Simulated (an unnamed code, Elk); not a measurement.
## Where the states of PaO lie

```
Pa O
1.0
     0.00000    2.46130    2.46130
     2.46130    0.00000    2.46130
     2.46130    2.46130    0.00000
Pa O
1 1
Direct
  0.50000 0.50000 0.50000
  0.00000 0.00000 0.00000
```

The cell is COD entry 1537781, as deposited and not checked against the literature; nothing was relaxed.

Where the f shell is localised, expect the real compound to differ from this run without U.

No spin–orbit coupling, which matters for the heavy atoms here.

The calculation used Elk 11.2.3 with local patches, DFT, PBE, all-electron APW+lo, Dirac cores, scalar-relativistic bands.

The runs use a Γ-centred 10×10×10 k mesh, Fermi–Dirac smearing of 0.0136 eV, R·Kmax = 8 on the mean sphere radius, lmax = 10, no spin polarisation; the unnamed code's LAPW agrees with Elk's plain run of this crystal in finding no gap (where the two part, Elk's levels and gaps are left out).

(1) Which of the resolved shells contributes most within 0.3 eV of the Fermi level?

(2) Where is the centre of the filled Pa f states between -15 eV and the top of the filled states?

(3) Tabulate the density of states.

Answers

(1) Pa f, with 72 % of all states there; Pa d follows with 7 %.

(2) -1.62 eV from the Fermi level.

(3) States per eV and cell, averaged over 0.6 eV, from -8.4 to 6.4 eV, with energies (bin centres) from the Fermi level; empty bins are left out. The partial columns, the largest 4 alone, are parts inside the muffin-tin spheres by angular momentum, or the part between the spheres (interstitial), summed over atoms of an element.
| E (eV) | total | Pa f | interstitial | O p | Pa d |
| --- | --- | --- | --- | --- | --- |
| -8.2 | 0.52 | 0.01 | 0.19 | 0.25 | 0.04 |
| -7.6 | 2.23 | 0.06 | 0.72 | 1.17 | 0.18 |
| -7.1 | 2.35 | 0.07 | 0.67 | 1.32 | 0.19 |
| -6.5 | 2.40 | 0.12 | 0.61 | 1.40 | 0.13 |
| -5.9 | 1.95 | 0.09 | 0.45 | 1.17 | 0.07 |
| -5.3 | 0.82 | 0.02 | 0.17 | 0.51 | 0.02 |
| -4.8 | 0.10 | 0.00 | 0.02 | 0.07 | 0.00 |
| -3.6 | 0.08 | 0.00 | 0.04 | 0.00 | 0.03 |
| -3.0 | 0.32 | 0.03 | 0.17 | 0.00 | 0.12 |
| -2.4 | 0.58 | 0.10 | 0.28 | 0.01 | 0.18 |
| -1.9 | 1.09 | 0.32 | 0.46 | 0.02 | 0.26 |
| -1.3 | 1.00 | 0.38 | 0.38 | 0.02 | 0.20 |
| -0.7 | 0.83 | 0.44 | 0.25 | 0.02 | 0.11 |
| -0.1 | 3.28 | 2.26 | 0.67 | 0.02 | 0.27 |
| 0.5 | 5.57 | 4.22 | 0.87 | 0.12 | 0.25 |
| 1.0 | 5.41 | 4.47 | 0.55 | 0.13 | 0.19 |
| 1.6 | 5.60 | 4.97 | 0.34 | 0.13 | 0.13 |
| 2.2 | 3.10 | 2.21 | 0.30 | 0.30 | 0.23 |
| 2.8 | 1.93 | 1.10 | 0.29 | 0.19 | 0.29 |
| 3.3 | 1.98 | 0.59 | 0.50 | 0.16 | 0.62 |
| 3.9 | 1.77 | 0.37 | 0.48 | 0.13 | 0.68 |
| 4.5 | 1.39 | 0.16 | 0.39 | 0.09 | 0.66 |
| 5.1 | 1.85 | 0.17 | 0.51 | 0.13 | 0.90 |
| 5.7 | 1.06 | 0.10 | 0.28 | 0.07 | 0.54 |
| 6.2 | 1.21 | 0.09 | 0.31 | 0.09 | 0.66 |

Wall time with 2 atoms in the input: unnamed code, 70 s, on one thread (processor not recorded). The unnamed code was a development build.
